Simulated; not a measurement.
A 7-atom cell of Pt3Te4 started from a crystallographic database, 7 atoms and 118 valence electrons in a cell of about 167 Å³, was run 4 times, each time on 4 threads of Intel(R) Xeon(R) 6975P-C (Granite Rapids), on a shared host.

```json
{"run": "relaxation, PBE-D3(BJ)", "k mesh": "6×6×6", "irreducible k": "32", "cutoff (eV)": "420", "plane waves": "3171", "bands": "71", "SCF iterations": "48", "wall time": "?", "peak host memory (GiB)": "?"}
{"run": "relaxation, r2SCAN+rVV10", "k mesh": "6×6×6", "irreducible k": "32", "cutoff (eV)": "500", "plane waves": "4303", "bands": "71", "SCF iterations": "57", "wall time": "?", "peak host memory (GiB)": "?"}
{"run": "bands, PBE", "k mesh": "8×8×8", "irreducible k": "65", "cutoff (eV)": "420", "plane waves": "3299", "bands": "64", "SCF iterations": "10", "wall time": "9.6 s", "peak host memory (GiB)": "0.86"}
{"run": "single point, r2SCAN", "k mesh": "8×8×8", "irreducible k": "65", "cutoff (eV)": "500", "plane waves": "4303", "bands": "64", "SCF iterations": "11", "wall time": "18 s", "peak host memory (GiB)": "1.3"}
```

Task: What time and memory did the runs marked ? need?

Result:

| run | wall time | peak host memory (GiB) |
| --- | --- | --- |
| relaxation, PBE-D3(BJ) | 19 s | 0.75 |
| relaxation, r2SCAN+rVV10 | 89 s | 1.4 |

The PAW potentials are those of the set soft_1; totals can't be set beside those of other sets.
